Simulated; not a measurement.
A run of the program is set up as follows.

The input input.yaml:

```yaml
crystal:
  lattice:
    - [0.0, 3.169, 3.169]
    - [3.169, 0.0, 3.169]
    - [3.169, 3.169, 0.0]
  atoms:
    - { symbol: Ir, position: [0.0, 0.0, 0.0] }
    - { symbol: Sn, position: [0.75, 0.75, 0.75] }
    - { symbol: Sn, position: [0.25, 0.25, 0.25] }
hamiltonian:
  xc: blyp
  pseudopotentials: { kind: paw }
  dispersion: d3bj
kpoints:
  mp_grid: { grid: [7, 7, 7] }
scf:
  occupations: { method: fermi_dirac, width: 0.05 }
output:
  forces: true
  stress: true
  eigenvalues: true
relax:
  f_tol: 0.01
  max_steps: 40
  cell: { stress_tol: 0.05 }
```

Potentials or basis: built-in PAW.

Launch:

```console
$ dft run input.yaml --threads 2 --pin off --max-ram 5632MiB --backend cpu --events-out ev --progress --plain --runs-dir out
```

Predict the band gap on the k mesh.

none (metal or under the smearing width).

What does it give for the space group after relaxing (to 0.05 Å)?

Fm-3m (No. 225).

Predict the relaxed volume.

21.81 Å³/atom.

Estimate the relaxed cell.

a = 4.523 Å, b = 4.523 Å, c = 4.523 Å, α = 60.00°, β = 60.00°, γ = 60.00°.

The path:
```tsv
step	energy change (eV)	largest force (eV/Å)	volume (Å³)
1	0.0000	0.0000	63.65
2	-0.0162	0.0000	65.55
3	-0.0163	0.0000	65.43
4	-0.0171	0.0000	65.43
```

Caveat: the plane-wave basis is chosen anew once the cell has moved, so the energies of steps on either side of that aren't comparable; pairwise dispersion overbinds metals, which lowers pressure and volume; the PAW data sets come from PBE, with cores solved anew for the run's functional, which leaves a small shift of forces and pressure. Zero-point motion and thermal expansion aren't in these numbers.
